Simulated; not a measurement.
# CuPd (Skaergaardite) (Pm-3m) in the unnamed code: single point with HSE06

Aim: the single point of CuPd (Skaergaardite) with HSE06.

All numbers are computed with the unnamed code; they aren't measurements. Logs are shortened: lines on timing, memory, paths and dates and some standing lists are left out, and cuts for length are marked.

## 1. The structure

Symmetry: Pm-3m, No. 221, cubic system. Conventional cell: a = 2.988 Å, b = 2.988 Å, c = 2.988 Å, α = 90.00°, β = 90.00°, γ = 90.00°. Pd (site symmetry m-3m) is surrounded by 8 Cu at 2.59 Å. Around Cu (site symmetry m-3m) lie 8 Pd at 2.59 Å.

## 2. Single point, HSE06

Input file input.yaml:

```yaml
crystal:
  lattice:
    - [2.988, 0.0, 0.0]
    - [0.0, 2.988, 0.0]
    - [0.0, 0.0, 2.988]
  atoms:
    - { symbol: Pd, position: [0.5, 0.5, 0.5] }
    - { symbol: Cu, position: [0.0, 0.0, 0.0] }
hamiltonian:
  xc: hse06
  pseudopotentials: { kind: paw }
kpoints:
  mp_grid: { grid: [5, 5, 5] }
scf:
  occupations: { method: methfessel_paxton, width: 0.2 }
output:
  forces: true
  stress: true
  eigenvalues: true
```

Potentials or basis: unnamed-code PAW.

The run is started by

```console
dft run input.yaml --threads 2 --pin off --max-ram 5632MiB --backend cpu --events-out ev --progress --plain --runs-dir out
```

Log:

```text
Warning: output.stress: scf.convergence.dr2_threshold = 1e-7 eV (the SCF's general default) is looser than the 2e-10 eV advised for a printed stress (1e-10 eV for each atom of the cell: 2). What an SCF threshold leaves in a stress goes as its square root, and in the free energy as the threshold itself, and one threshold admits the most on a small cell: of the crystals measured, under no hybrid functional and no lock of the moments, on runs that ended without the residual-converged pass, on stresses that held no estimate of that error, the worst erred by over 100 MPa in a component at 1e-7 eV an atom and by under 5 at 1e-10. Set scf.convergence.dr2_threshold to 2e-10 eV or tighter. The threshold is an SCF's pass mark: one that does not reach it within its budget of iterations ends unconverged, or closes short of it on a stop that the run arms, and scf.convergence.dr2_threshold's page says what that costs each kind of run
Warning: output.stress: scf.exx.energy_threshold = 1e-6 eV is looser than the 2e-8 eV advised for a stress under a hybrid functional (1e-8 eV for each atom of the cell: 2). Every SCF of the exchange loop can meet its threshold on dr2 while the loop round them stops early: no threshold on dr2 bounds what that leaves in the stress. Set scf.exx.energy_threshold to 2e-8 eV or tighter. The threshold is the loop's pass mark: a loop that does not reach it within its budget of cycles ends unconverged, and scf.exx.energy_threshold's page has the law
Warning: RAYON_NUM_THREADS=2 ignored (pool sized by the plan → 2); use --threads N
Engine: dft, x86_64-unknown-linux-gnu
Pseudopotentials: kind: paw
Pseudopotential: Pd, paw, valence charge 18, recommended cutoff 420 eV (normal), Pd.paw
Pseudopotential: Cu, paw, valence charge 19, recommended cutoff 420 eV (normal), Cu.paw
Functional definition: HSE06
  parameter a = 0.25
  parameter omega = 0.11/bohr
  exchange = pbe_x - a*pbe_x_sr(omega) + a*exact_x_sr(omega)
  correlation = pbe_c
Crystal: 2 atoms, lattice volume = 26.677 Å³
Basis set: ecut = 420 eV, 485 PW (Γ), exchange–correlation on 40×40×40 points (8 copies of the dense FFT grid, shifted against one another)
Bands: 23, of which v1, the nominal top of the filled ones, is band 19 counted from 1 (18 counted from 0)
Symmetry: 48 space group operations
Space group: Pm-3m (ITA 221), of the structure as read, at distance tolerance 3.0e-5 Å
k-points: 10 of 125
Non-local potential: Pd, projectors of the file, l = 0: 2, l = 1: 2, l = 2: 2, l = 3: 1
Non-local potential: Cu, projectors of the file, l = 0: 3, l = 1: 2, l = 2: 3, l = 3: 1
PAW form: soft (Blöchl's): semilocal exchange-correlation on the pseudo side does not see the compensation charge
PAW frozen core: Pd, regenerated for the run's functional, and the local potential with it (the file was generated under x = pbe(κ = 0.804, μ = 0.2195149727645171), c = pbe(β = 0.06672455060314922))
PAW frozen core: Cu, regenerated for the run's functional, and the local potential with it (the file was generated under x = pbe(κ = 0.804, μ = 0.2195149727645171), c = pbe(β = 0.06672455060314922))
PAW one-centre angular grid: Pd, 590 points (default); XC on 64 Gauss nodes
PAW one-centre angular grid: Cu, 590 points (default); XC on 64 Gauss nodes
Initial density: superposition of atomic densities (neutral atoms: chi_scale 0, normalization atom), corrected by the library's trained network
Initial wavefunctions: pseudopotential atomic-orbital guess
Functional: x = pbe(κ = 0.804, μ = 0.2195149727645171), c = pbe(β = 0.06672455060314922), warm-up for x = pbe(κ = 0.804, μ = 0.2195149727645171) + 0.25 (exact − pbe) at short range (hse, ω = 0.20786987370883472 Å⁻¹), c = pbe(β = 0.06672455060314922); HSE06 as pw.x's `hse` composes it (authors' and Libxc's form: `xc: wpbeh`)
SCF iter   1: F=—  HF=-13598.237521 eV  |F-HF|=—  |Δ(HF+E_count)|=         —  Δρ=5.55e-3  dr2=5.58e-3  ethr=1.77e-3  ⟨swp⟩=7.5  Hψ=967  notcnv=0
preconditioner: auto → none  [insulator: Δε(μ)=0.259 eV  Ē_g=10.726 eV  σ=0.200 eV  W_gap=0.58  n_scr=6 (ndim 8)  ℏωp=32.9 eV  f_vac=0.000  D(μ)=1.15/eV (n_scr^D=6)]
iter 2 solved again at ethr=1.31e-6 eV; its pass at ethr=1.51e-5 eV (dr2=4.83e-4 eV) is discarded
SCF iter   2: F=—  HF=-13598.237125 eV  |F-HF|=—  |Δ(HF+E_count)|=   3.97e-4  S|Δr|=    0.00e0  Δρ=1.51e-3  dr2=4.42e-4  ethr=1.31e-6  ⟨swp⟩=3.0  Hψ=905  notcnv=0
eigensolver tolerance schedule: the retry pair's looser diagonalisation over-reported the residual by 0.09 of it (diagonalisation noise at 0.10 of the residual, at the tolerance the schedule requests for it); recorded, not acted on — ethr = c·dr2/N_el stays at c = 1.0e-1
SCF iter   3: F=—  HF=-13598.237126 eV  |F-HF|=—  |Δ(HF+E_count)|=   1.05e-6  S|Δr|=    0.00e0  Δρ=5.76e-4  dr2=5.29e-5  ethr=1.19e-6  ⟨swp⟩=2.3  Hψ=421  notcnv=0
SCF iter   4: F=—  HF=-13598.237130 eV  |F-HF|=—  |Δ(HF+E_count)|=   4.57e-6  S|Δr|=    0.00e0  Δρ=5.28e-5  dr2=2.12e-7  ethr=1.43e-7  ⟨swp⟩=2.9  Hψ=432  notcnv=0
SCF iter   5: F=—  HF=-13598.237131 eV  |F-HF|=—  |Δ(HF+E_count)|=   6.43e-7  S|Δr|=    0.00e0  Δρ=2.16e-5  dr2=1.02e-7  ethr=5.72e-10  ⟨swp⟩=4.0  Hψ=696  notcnv=0
SCF iter   6: F=—  HF=-13598.237131 eV  |F-HF|=—  |Δ(HF+E_count)|=   1.81e-8  S|Δr|=    0.00e0  Δρ=9.88e-6  dr2=1.81e-8  ethr=2.76e-10  ⟨swp⟩=2.0  Hψ=418  notcnv=0
SCF iter   7: F=—  HF=-13598.237131 eV  |F-HF|=—  |Δ(HF+E_count)|=   3.24e-9  S|Δr|=    0.00e0  Δρ=2.13e-6  dr2=9.11e-10  ethr=4.88e-11  ⟨swp⟩=2.0  Hψ=418  notcnv=0
SCF iter   8: F=-13598.237131 eV  HF=-13598.237131 eV  |F-HF|=3.46e-11  |Δ(HF+E_count)|=  1.15e-10  S|Δr|=    0.00e0  Δρ=3.93e-7  dr2=2.20e-11  ethr=2.46e-12  ⟨swp⟩=3.1  Hψ=495  notcnv=0
[... 18 lines left out ...]
hybrid outer 1: dexx = +4.030e-2 eV, tail = 1.97e-4 eV
Exchange kernel: α = 0.2500, screened, ω = 0.2079 Å⁻¹, Wigner–Seitz truncation, v(0) = 1027.2213 eV·Å³, q-mesh 5×5×5, nearest image of the exchange supercell L = 14.94 Å, pair-density grid 15×15×15, without the augmentation charges, whose exchange is taken in its separable form by FFT convolution over the k-point mesh (sized by the pseudopotential files, 20×20×20 at the most), smooth part of the exact exchange by density-matrix convolution
Frozen-core exchange: fock
SCF iter   1: F=—  HF=-13599.771733 eV  |F-HF|=—  |Δ(HF+E_count)|=         —  Δρ=2.70e-4  dr2=1.48e-5  ethr=2.66e-6  ⟨swp⟩=3.5  Hψ=509  notcnv=0
preconditioner: auto → none  [insulator: Δε(μ)=0.315 eV  Ē_g=12.470 eV  σ=0.200 eV  W_gap=0.60  n_scr=6 (ndim 8)  ℏωp=32.9 eV  f_vac=0.000  D(μ)=0.72/eV (n_scr^D=6)]
SCF iter   2: F=—  HF=-13599.771737 eV  |F-HF|=—  |Δ(HF+E_count)|=   3.48e-6  S|Δr|=    0.00e0  Δρ=3.18e-4  dr2=2.48e-5  ethr=3.91e-8  ⟨swp⟩=3.8  Hψ=576  notcnv=0
SCF iter   3: F=—  HF=-13599.771733 eV  |F-HF|=—  |Δ(HF+E_count)|=   4.03e-6  S|Δr|=    0.00e0  Δρ=7.27e-5  dr2=3.29e-7  ethr=3.91e-8  ⟨swp⟩=3.0  Hψ=477  notcnv=0
SCF iter   4: F=—  HF=-13599.771733 eV  |F-HF|=—  |Δ(HF+E_count)|=   1.21e-7  S|Δr|=    0.00e0  Δρ=2.83e-5  dr2=4.23e-8  ethr=8.37e-10  ⟨swp⟩=3.4  Hψ=592  notcnv=0
SCF iter   5: F=-13599.771733 eV  HF=-13599.771733 eV  |F-HF|=5.26e-9  |Δ(HF+E_count)|=   4.11e-9  S|Δr|=    0.00e0  Δρ=7.51e-6  dr2=7.05e-9  ethr=1.12e-10  ⟨swp⟩=3.3  Hψ=469  notcnv=0  defer=1
SCF 3 converged in 5 iterations: F = -13599.771733 eV  dr2 = 7.05e-9
  Residual-converged pass: ⟨swp⟩=3.1  Hψ=516  notcnv=0  max |occ|·‖R‖ = 2.1e-6 eV (tolerance 2.4e-6 eV)  dr2=7.17e-9  dr2_onsite=1.87e-9  max |Δocc| = 3.1e-12
hybrid outer 2: dexx = +2.036e-6 eV, tail = 1.72e-7 eV, Δε = 7.10e-3 eV (about 2.91e-4 eV left of the loop's levels)
Exchange kernel: α = 0.2500, screened, ω = 0.2079 Å⁻¹, Wigner–Seitz truncation, v(0) = 1027.2213 eV·Å³, q-mesh 5×5×5, nearest image of the exchange supercell L = 14.94 Å, pair-density grid 15×15×15, without the augmentation charges, whose exchange is taken in its separable form by FFT convolution over the k-point mesh (sized by the pseudopotential files, 20×20×20 at the most), smooth part of the exact exchange by density-matrix convolution
Frozen-core exchange: fock
SCF iter   1: F=—  HF=-13599.771734 eV  |F-HF|=—  |Δ(HF+E_count)|=         —  Δρ=1.53e-5  dr2=3.47e-8  ethr=2.32e-9  ⟨swp⟩=5.0  Hψ=526  notcnv=0
preconditioner: auto → none  [insulator: Δε(μ)=0.314 eV  Ē_g=12.470 eV  σ=0.200 eV  W_gap=0.60  n_scr=6 (ndim 8)  ℏωp=32.9 eV  f_vac=0.000  D(μ)=0.72/eV (n_scr^D=6)]
SCF iter   2: F=-13599.771734 eV  HF=-13599.771734 eV  |F-HF|=7.58e-9  |Δ(HF+E_count)|=   7.00e-9  S|Δr|=    0.00e0  Δρ=8.06e-6  dr2=9.66e-9  ethr=9.17e-11  ⟨swp⟩=3.1  Hψ=545  notcnv=0  defer=1
SCF 4 converged in 2 iterations: F = -13599.771734 eV  dr2 = 9.66e-9
  Residual-converged pass: ⟨swp⟩=3.0  Hψ=464  notcnv=0  max |occ|·‖R‖ = 2.2e-6 eV (tolerance 2.4e-6 eV)  dr2=9.70e-9  dr2_onsite=7.97e-10  max |Δocc| = 2.1e-13
hybrid outer 3: dexx = +3.459e-9 eV, tail = 2.10e-8 eV, Δε = 4.61e-4 eV (about 2.57e-4 eV left of the loop's levels), ΔF = 1.33e-28 eV/Å (tail inf)
hybrid SCF converged: 3 outer / 14 inner (+8 warm-up), last move |dexx| = 3.46e-9 eV, tail = 2.10e-8 eV
Stability not checked: this state was not tested for a lower state beside it, because the functional holds exact exchange (a hybrid, or Hartree-Fock), whose exchange loop this test does not read (fock_operator; see scf.lower_state_search)
Free energy (F): -13599.771734 eV
Frozen-core exchange: fock
Harris-Foulkes:  -13599.771734 eV  (|F-HF|=7.58e-9)
Internal energy: -13599.769434 eV  (E = F + TS)
E sigma→0 (E₀):  -13599.771159 eV
Entropy (-TS):   -0.002299 eV (-1.150 meV/atom)
Fermi energy:    17.230403 eV
--- Per-component energies (eV) ---
  E_band       = -583.467401
  E_kinetic    = 818.683114
  E_local      = -5925.864905  (includes V_loc(G=0)·N_el)
  E_nonlocal   = 622.466559
  E_hartree    = 2576.430755
  E_xc         = -206.571594
  E_vxc        = -259.363216  (∫ρ·V_xc dr)
  E_exx        = -180.168783  (= α·E_x^exact, valence–valence)
  E_paw        = -5299.116544  (= ΣΔE_a)
  E_vpaw       = -631.915346  (= ΣTr[D̂ρ^β])
  E_aug_tail   = 0.000451  (compensation charges beyond the density's cutoff)
  E_ewald      = -6004.847285
  E_core_change = -0.781205  (= ΣΔE_core)
  E_smearing   = -0.002299  (= −TS)
  E_closure    = 0.000002  (closes the sum)
  Σ components = -13599.771734   (vs F -13599.771734, Δ=0.00e0)
--- Forces (eV/Å), atoms counted from 1 ---
  atom   1  Pd     0.00000000     0.00000000    -0.00000000
  atom   2  Cu    -0.00000000    -0.00000000     0.00000000
  max |Σ_I F_I| component: 3.16e-30 eV/Å
--- Stress (GPa, compression-positive) ---
        2.314526       0.000000      -0.000000
       -0.000000       2.314526       0.000000
        0.000000       0.000000       2.314526
  P = ⅓ Tr σ = 2.3145 GPa (23.145 kbar)
--- Band table (eV; the first three rows and the last of 10) ---
  k-point 0: bands = ["-99.7689", "-70.6816", "-55.5805", "-55.5805", "-55.5805", "-35.0404", "-35.0404", "-35.0404", "9.1462", "11.8717", "11.8717", "14.0919", "14.0919", "14.0919", "15.3987", "15.3987", "16.7462", "16.7462", "16.7462", "27.6458", "27.6458", "27.6458", "34.9281"]
  k-point 1: bands = ["-99.7688", "-70.6793", "-55.5840", "-55.5804", "-55.5804", "-35.0799", "-35.0393", "-35.0393", "9.9955", "12.1949", "12.2792", "14.1183", "14.1183", "14.3028", "15.0679", "15.5595", "16.0910", "16.0910", "16.5231", "24.1825", "29.1991", "29.1991", "34.3251"]
  k-point 2: bands = ["-99.7684", "-70.6756", "-55.5896", "-55.5801", "-55.5801", "-35.1438", "-35.0375", "-35.0375", "11.9177", "12.9289", "13.0445", "14.2024", "14.3321", "14.3321", "14.7831", "15.0253", "15.0253", "16.0254", "16.0958", "19.8228", "32.8289", "32.8289", "33.4240"]
  k-point 9: bands = ["-99.7674", "-70.6630", "-55.5891", "-55.5890", "-55.5890", "-35.1305", "-35.1301", "-35.1301", "12.5576", "12.8967", "12.8967", "13.8700", "13.8700", "13.9220", "15.1556", "15.1556", "16.5198", "16.5198", "22.4325", "25.6997", "25.6997", "25.9608", "29.7900"]
```

Run time: 34 s. Hardware: 2 threads of Intel Xeon at 2.50GHz (Skylake/Cascade Lake), shared host; peak memory 0.81 GiB.

What came out:

* Free energy: -13599.7717 eV
* Pressure: 2.3 GPa
* Band gap on the k mesh: none (metal or under the smearing width)

Caveat: the k mesh is coarse (spacing up to 0.42 Å⁻¹), so the values aren't converged, least of all with exact exchange; the pressure holds a Pulay correction of +0.3 GPa for the finite cutoff; the PAW data sets come from PBE, with cores solved anew for the run's functional, which leaves a small shift of forces and pressure; the thresholds are loose for stress.
